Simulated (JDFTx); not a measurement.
# TaC (Fm-3m) in JDFTx: reference runs

Aim: a first look at TaC with PBEsol, on the cell as given.

Everything below comes from runs of JDFTx 1.7.0 (patched build). Logs are shortened: lines on timing, memory, paths and dates and some standing lists are left out, and cuts for length are marked. The log counts tension as positive stress, the text compression.

## 1. Starting point

It takes space group Fm-3m (No. 225, cubic). Conventional cell: a = 4.446 Å, b = 4.446 Å, c = 4.446 Å, α = 90.00°, β = 90.00°, γ = 90.00°. Around Ta (site symmetry m-3m) lie 6 C at 2.22 Å. C (site symmetry m-3m) has 6 Ta at 2.22 Å as nearest neighbours.

## 2. Single point, PBEsol

TaC.in reads:

```
lattice \
    0.0000000000     4.2008611750     4.2008611750 \
    4.2008611750     0.0000000000     4.2008611750 \
    4.2008611750     4.2008611750     0.0000000000
coords-type Lattice
ion Ta     0.0000000000     0.0000000000     0.0000000000 1
ion C      0.5000000000     0.5000000000     0.5000000000 1

ion-species pseudo/Ta.upf
ion-species pseudo/C.upf
elec-cutoff 41 328
elec-ex-corr gga-PBEsol
kpoint-folding 10 10 10
elec-smearing Fermi 0.0018374661
elec-n-bands 14
electronic-SCF nIterations 100 energyDiffThreshold 1e-09
electronic-minimize nIterations 30 energyDiffThreshold 1e-7
converge-empty-states yes
forces-output-coords Cartesian

dump-name run.$VAR
dump End Ecomponents EigStats BandEigs Kpoints Forces Stress
```

Potentials or basis: PseudoDojo-SR-PBEsol-0.4.1-standard with smoothed tails.

On the command line:

```console
$ jdftx -c 1 -i TaC.in -o TaC.out
```

Standard output:

```text
*************** JDFTx 1.7.0 (patched build) ***************

[... 9 lines left out ...]
---------- Initializing the Grid ----------
R =
[            0      4.20086      4.20086  ]
[      4.20086            0      4.20086  ]
[      4.20086      4.20086            0  ]
unit cell volume = 148.267
G =
[  -0.747845   0.747845   0.747845  ]
[   0.747845  -0.747845   0.747845  ]
[   0.747845   0.747845  -0.747845  ]
Minimum fftbox size, Smin = [  52  52  52  ]
Chosen fftbox size, S = [  54  54  54  ]

---------- Initializing tighter grid for wavefunction operations ----------
R =
[            0      4.20086      4.20086  ]
[      4.20086            0      4.20086  ]
[      4.20086      4.20086            0  ]
unit cell volume = 148.267
G =
[  -0.747845   0.747845   0.747845  ]
[   0.747845  -0.747845   0.747845  ]
[   0.747845   0.747845  -0.747845  ]
Minimum fftbox size, Smin = [  36  36  36  ]
Chosen fftbox size, S = [  36  36  36  ]

---------- Exchange Correlation functional ----------
Initalized PBEsol GGA exchange.
Initalized PBEsol GGA correlation.

---------- Setting up pseudopotentials ----------
Width of ionic core gaussian charges (only for fluid interactions / plotting) set to 0

Reading pseudopotential file 'pseudo/Ta.upf':
  'Ta' pseudopotential, 'PBESOL' functional
  Generated using ONCVPSP code by D. R. Hamann
  13 valence electrons, 4 orbitals, 8 projectors, 1001 radial grid points, with lMax = 3
    5S    l: 0   occupation:  2.0   eigenvalue: -2.683866
    5P    l: 1   occupation:  6.0   eigenvalue: -1.448529
    5D    l: 2   occupation:  3.0   eigenvalue: -0.133056
    6S    l: 0   occupation:  2.0   eigenvalue: -0.201047
  Core radius for overlap checks: 2.22 bohrs.

Reading pseudopotential file 'pseudo/C.upf':
  'C' pseudopotential, 'PBESOL' functional
  Generated using ONCVPSP code by D. R. Hamann
  4 valence electrons, 2 orbitals, 4 projectors, 1001 radial grid points, with lMax = 1
    2S    l: 0   occupation:  2.0   eigenvalue: -0.501565
    2P    l: 1   occupation:  2.0   eigenvalue: -0.192331
  Core radius for overlap checks: 1.21 bohrs.

Initialized 2 species with 2 total atoms.

Folded 1 k-points by 10x10x10 to 1000 k-points.

---------- Setting up k-points, bands, fillings ----------
Reduced to 47 k-points under symmetry.
Computing the number of bands and number of electrons
Calculating initial fillings.
nElectrons:  17.000000   nBands: 14   nStates: 47

----- Setting up reduced wavefunction bases (one per k-point) -----
average nbasis = 1859.569 , ideal nbasis = 1859.151

---------- Setting up ewald sum ----------
Optimum gaussian width for ewald sums = 1.907958 bohr.
Real space sum over 1331 unit cells with max indices [  5  5  5  ]
Reciprocal space sum over 2197 terms with max indices [  6  6  6  ]

---------- Allocating electronic variables ----------
Initializing wave functions:  linear combination of atomic orbitals
Ta pseudo-atom occupations:   s ( 2 2 )  p ( 6 )  d ( 3 )
C pseudo-atom occupations:   s ( 2 )  p ( 2 )
	FillingsUpdate:  mu: +0.734491083  nElectrons: 17.000000
LCAOMinimize: Iter:   0  F: -64.6895662519793007  |grad|_K:  9.099e-03  alpha:  1.000e+00
	FillingsUpdate:  mu: +0.749321938  nElectrons: 17.000000
LCAOMinimize: Iter:   1  F: -64.8468184539007240  |grad|_K:  7.354e-04  alpha:  3.021e-01  linmin: -4.802e-01  cgtest:  9.224e-01
LCAOMinimize: Encountered beta<0, resetting CG.
[... 7 lines of inner loops ...]
LCAOMinimize: 	Predicted alpha/alphaT>3.000000, increasing alphaT to 9.241589e-01.
	FillingsUpdate:  mu: +0.746216602  nElectrons: 17.000000
LCAOMinimize: Iter:   5  F: -64.8477274283998071  |grad|_K:  2.492e-08  alpha:  9.613e-01  linmin: -1.264e-03  cgtest:  1.065e-03
LCAOMinimize: Converged (|Delta F|<1.000000e-06 for 2 iters).

-------- Electronic minimization -----------
Will mix electronic density at each iteration.
	FillingsUpdate:  mu: +0.746216602  nElectrons: 17.000000
	FillingsUpdate:  mu: +0.732969640  nElectrons: 17.000000
SCF: Cycle:  0   F: -64.893239915468740   dF: -4.551e-02   |Residual|: 5.484e-02   |deigs|: 2.489e-02
	FillingsUpdate:  mu: +0.730741688  nElectrons: 17.000000
SCF: Cycle:  1   F: -64.894554303480703   dF: -1.314e-03   |Residual|: 2.422e-02   |deigs|: 8.776e-03
	FillingsUpdate:  mu: +0.728105038  nElectrons: 17.000000
SCF: Cycle:  2   F: -64.894756400232509   dF: -2.021e-04   |Residual|: 6.294e-03   |deigs|: 5.103e-03
	FillingsUpdate:  mu: +0.727595856  nElectrons: 17.000000
SCF: Cycle:  3   F: -64.894763103137393   dF: -6.703e-06   |Residual|: 1.701e-03   |deigs|: 1.014e-03
	FillingsUpdate:  mu: +0.727715486  nElectrons: 17.000000
SCF: Cycle:  4   F: -64.894764127654554   dF: -1.025e-06   |Residual|: 3.237e-04   |deigs|: 3.077e-04
	FillingsUpdate:  mu: +0.727692591  nElectrons: 17.000000
SCF: Cycle:  5   F: -64.894764244937832   dF: -1.173e-07   |Residual|: 1.198e-04   |deigs|: 8.000e-05
	FillingsUpdate:  mu: +0.727684450  nElectrons: 17.000000
SCF: Cycle:  6   F: -64.894764256018988   dF: -1.108e-08   |Residual|: 8.476e-05   |deigs|: 5.074e-05
	FillingsUpdate:  mu: +0.727689416  nElectrons: 17.000000
SCF: Cycle:  7   F: -64.894764261257151   dF: -5.238e-09   |Residual|: 1.728e-05   |deigs|: 1.302e-04
	FillingsUpdate:  mu: +0.727689374  nElectrons: 17.000000
SCF: Cycle:  8   F: -64.894764261779528   dF: -5.224e-10   |Residual|: 2.010e-05   |deigs|: 3.004e-05
	FillingsUpdate:  mu: +0.727689675  nElectrons: 17.000000
SCF: Cycle:  9   F: -64.894764261963886   dF: -1.844e-10   |Residual|: 1.674e-05   |deigs|: 1.061e-05
SCF: Converged (|Delta E|<1.000000e-09 for 2 iters).

Setting wave functions to eigenvectors of Hamiltonian
Converging empty states (this may take a while): |deigs|: 4.948e-05

# Stress tensor in Cartesian coordinates [Eh/a0^3]:
[  5.59597e-05            0            0  ]
[            0  5.59597e-05            0  ]
[            0            0  5.59597e-05  ]

# Ionic positions in lattice coordinates:
ion Ta   0.000000000000000   0.000000000000000   0.000000000000000 1
ion C   0.500000000000000   0.500000000000000   0.500000000000000 1

# Forces in Cartesian coordinates:
force Ta  -0.000000000000000   0.000000000000000  -0.000000000000000 1
force C   0.000000000000000  -0.000000000000000   0.000000000000000 1

# Energy components:
   Eewald =      -57.2222970290841531
       EH =        7.1814664918844819
     Eloc =      -29.7888932119822343
      Enl =        4.3263788803479333
      Exc =      -16.8741511961444814
 Exc_core =        6.2427272412145829
       KE =       21.2400927469909035
-------------------------------------
     Etot =      -64.8946760767729813
       TS =        0.0000881851909063
-------------------------------------
        F =      -64.8947642619638856

IonicMinimize: Iter:   0  F: -64.894764261963886  |grad|_K:        nan
IonicMinimize: None of the convergence criteria satisfied after 0 iterations.

#--- Lowdin population analysis ---
# oxidation-state Ta +0.788
# oxidation-state C -0.739

Dumping 'run.eigStats' ...
	eMin: -1.795544 at state 0 ( [ +0.000000 +0.000000 +0.000000 ] spin 0 )
	HOMO: +0.726336 at state 2 ( [ +0.000000 +0.000000 +0.200000 ] spin 0 )
	mu  : +0.727689
	LUMO: +0.733606 at state 25 ( [ +0.000000 +0.300000 -0.400000 ] spin 0 )
	eMax: +1.193998 at state 45 ( [ +0.200000 +0.400000 -0.300000 ] spin 0 )
	HOMO-LUMO gap: +0.007270
	Optical gap  : +0.029864 at state 2 ( [ +0.000000 +0.000000 +0.200000 ] spin 0 )
Done!
[note: the HOMO, LUMO and gaps printed at the end count levels as full or empty at half filling, so they show a gap where a level is partly filled]
```

Run time: 98 s. Hardware: 1 thread of Arm Neoverse N1, shared host; peak memory 0.12 GiB.

What came out:

| Item | Value |
| --- | --- |
| Free energy | -1765.8765 eV |
| Pressure | -1.6 GPa |
| Band gap on the k mesh | none (metal or under the smearing width) |
| Loewdin charges | Ta +0.79; C -0.74 e |

Spin-orbit coupling is left out, which matters for the levels of Ta.
